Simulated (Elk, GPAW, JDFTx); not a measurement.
GaAs: 3 runs at one level of theory

```
As Ga
1.0
     0.00000    2.82685    2.82685
     2.82685    0.00000    2.82685
     2.82685    2.82685    0.00000
As Ga
1 1
Direct
  0.75000 0.75000 0.75000
  0.00000 0.00000 0.00000
```

Alike in all runs: task single point; functional PBE; k mesh 8 × 8 × 8; occupations fermi-dirac, width 0.05 eV; no spin polarisation; no spin-orbit coupling. Pressure is positive in compression and, in plane waves, holds the error of the finite cutoff.

```json
{"program and potentials": "JDFTx, PseudoDojo-SR-PBE-0.5-standard", "plane-wave cutoff (eV)": "1143", "notes": "14 valence electrons an atom on average", "band gap (eV)": "0.52", "pressure (GPa)": "3.38"}
{"program and potentials": "Elk, all-electron APW+lo", "plane-wave cutoff (eV)": "-", "notes": "-", "band gap (eV)": "0.51", "pressure (GPa)": "-"}
{"program and potentials": "GPAW, GPAW PAW data sets (gpaw-data 1.2.1)", "plane-wave cutoff (eV)": "600", "notes": "4 valence electrons an atom on average", "band gap (eV)": "0.59", "pressure (GPa)": "4.33"}
```

The band gap spans 0.51 (Elk, all-electron APW+lo) to 0.59 eV (GPAW, GPAW PAW data sets (gpaw-data 1.2.1)), with all-electron results at 0.51. The pressure spans 3.38 (JDFTx, PseudoDojo-SR-PBE-0.5-standard) to 4.33 GPa (GPAW, GPAW PAW data sets (gpaw-data 1.2.1)). Spin-orbit coupling, left out here, moves the band edges of heavy atoms.

The functional is the same throughout but for its coding, so the spread measures potentials, basis and numerics; runs on potential files found faulty are left out.

The gaps of 0.51 and 0.52 eV from Elk and JDFTx nearly coincide, so the pseudopotential costs little here. All three values lie far below the measured gap of GaAs. This shortfall is much larger than the spread between the codes and belongs mainly to PBE, whose Kohn-Sham gap lacks the derivative discontinuity.

GPAW gives the widest gap, 0.59 eV, probably in part because its small valence leaves the Ga 3d shell in the frozen core, which removes the p-d repulsion that otherwise raises the As 4p-like valence-band top.

The positive pressures fit the known tendency of PBE to underbind GaAs: the cell is close to the experimental volume, and the functional favours a larger one. Relaxing the lattice would therefore probably narrow the gap further, since expansion lowers the antibonding, s-like conduction-band minimum at Γ relative to the valence-band top. The better gap expected at the experimental volume should thus not be read as a better description of the electronic structure.

Wall time with 2 atoms in the input: PBE single point in GPAW, 8.3 s on one thread of Arm Neoverse V2. Time covers all that its run computed. The hosts were shared with other jobs.
